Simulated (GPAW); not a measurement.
# TiNi: single point with PBE

Crystal: TiNi.

```
Ni Ti
1.0
     2.98807    0.00000    0.00000
     0.00000    2.98807    0.00000
     0.00000    0.00000    2.98807
Ni Ti
1 1
Direct
  0.00000 0.00000 0.00000
  0.50000 0.50000 0.50000
```

The cell comes from a database or a generator and needn't be the stable form of this composition.

```yaml
Program: GPAW 26.7.0
Task: single point
Functional: PBE
Potentials_or_basis: GPAW PAW data sets (gpaw-data 1.2.1)
Cutoff: 600 eV
Basis: pw
k_mesh: 9 × 9 × 9
Occupations: gaussian, width 0.014 eV
Spin: collinear spin, ferromagnetic start
Starting_moments: "[1.0, 1.0] μB"
Maxiter: 150
```

```json
{
 "Pressure": "4.1 GPa",
 "Band gap on the k mesh": "none (metal or under the smearing width)",
 "Net moment": "0.35 μB per cell",
 "Site moments": "Ni +0.15; Ti +0.13 μB"
}
```

Levels at points of the mesh, in eV from the Fermi level:
Spin up:
| k point | band 11 | band 12 | band 13 | band 14 | band 15 | band 16 | band 17 | band 18 |
| --- | --- | --- | --- | --- | --- | --- | --- | --- |
| (0.00, 0.00, 0.00) | -2.05 | -2.05 | -2.05 | 0.38 | 0.38 | 2.55 | 2.55 | 2.55 |
Spin down:
| k point | band 11 | band 12 | band 13 | band 14 | band 15 | band 16 |
| --- | --- | --- | --- | --- | --- | --- |
| (0.00, 0.00, 0.00) | -1.96 | -1.96 | -1.96 | 0.57 | 0.57 | 2.69 |

It took 55 s on 1 thread of Arm Neoverse V1 (shared host), peak memory 0.17 GiB.

Caveat: the stock nickel data set gives pressures a few GPa off other programs.
